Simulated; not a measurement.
Runs of the program on Fe2B. Symmetry: I4/mcm, No. 140, tetragonal system. The conventional cell has a = 5.099 Å, b = 5.099 Å, c = 4.240 Å, α = 90.00°, β = 90.00°, γ = 90.00°. Around Fe (site symmetry m2m) lie 4 B at 2.18 Å and 3 Fe at 2.41 to 2.43 Å. B (site symmetry 422) is surrounded by 2 B at 2.12 Å and 8 Fe at 2.18 Å.

```csv
spin,k mesh,gap on the mesh (eV),pressure (GPa),moment (μB),largest force (eV/Å)
"collinear, ferromagnetic start",8 × 8 × 8,none,-4.9,7.54,0.01
"non-collinear, random start",6 × 6 × 6,none,(a),7.59,-
off,8 × 8 × 8,none,-18.6,-,0.23
"collinear, ferrimagnetic start",8 × 8 × 8,none,-4.9,7.54,0.01
"collinear, random start",8 × 8 × 8,none,-4.9,7.54,0.01
```

Alike in all rows: task single point; level PBE; potentials or basis built-in PAW; cell as given; cutoff (eV) 420; smearing fermi-dirac 0.05 eV.

Problem. Fill in the values left out.

Solution. (a) -4.7.

Caveats: the starting moments weren't kept (some runs).

A gap of «none» marks a metal or a gap under the smearing width.

Timing: 5 timed runs behind this (PBE single point; inputs of 6 atoms) needed 2.8 s to 3.9 min of wall time each (median 24 s), on 2 threads of Arm Neoverse V2. The hosts were shared with other jobs. The program was a development build.
